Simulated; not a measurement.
Input and command of a calculation (plane waves; scalar-relativistic PAW potentials unless the input names others):

```yaml
crystal:
  lattice:
    - [0.0, 3.3394821895, 2.1688319106]
    - [1.2538424675, 0.0, 2.1688319106]
    - [1.2538424675, 3.3394821895, 0.0]
  atoms:
    - { symbol: B, position: [0.0001068737, 0.0001068737, 0.9998931263] }
    - { symbol: "N", position: [0.6665931163, 0.6665931163, 0.3334068837] }
basis:
  ecutwfc: 30
kpoints:
  mp_grid: { grid: [12, 12, 12] }
hamiltonian:
  xc: r2scan
scf:
  occupations: { method: gaussian, width: 0.02 }
  max_iter: 60
output:
  forces: true
  eigenvalues: true
  stress: true
```

```bash
dft run input.yaml --threads 1 --pin off --max-ram 2560MiB --backend cpu --events-out ev --progress --plain --runs-dir out
```

Question: What is wrong with this input?

Answer: The program refuses it, because of a cutoff far too low (basis.ecutwfc: 500 → 30). With the sound run's settings it is accepted.

Abridged log:
```
Error: inconsistent input (basis.ecutwfc, kpoints): the smallest per-k basis holds n_pw = 2 plane waves (k-point 273, counted from 0 among those solved) but the deck needs at least 5 band(s) per channel, and no run solves more bands than the smallest per-k basis has plane waves; raise basis.ecutwfc until the smallest per-k basis, which caps the automatic band count, holds at least 5 plane waves
```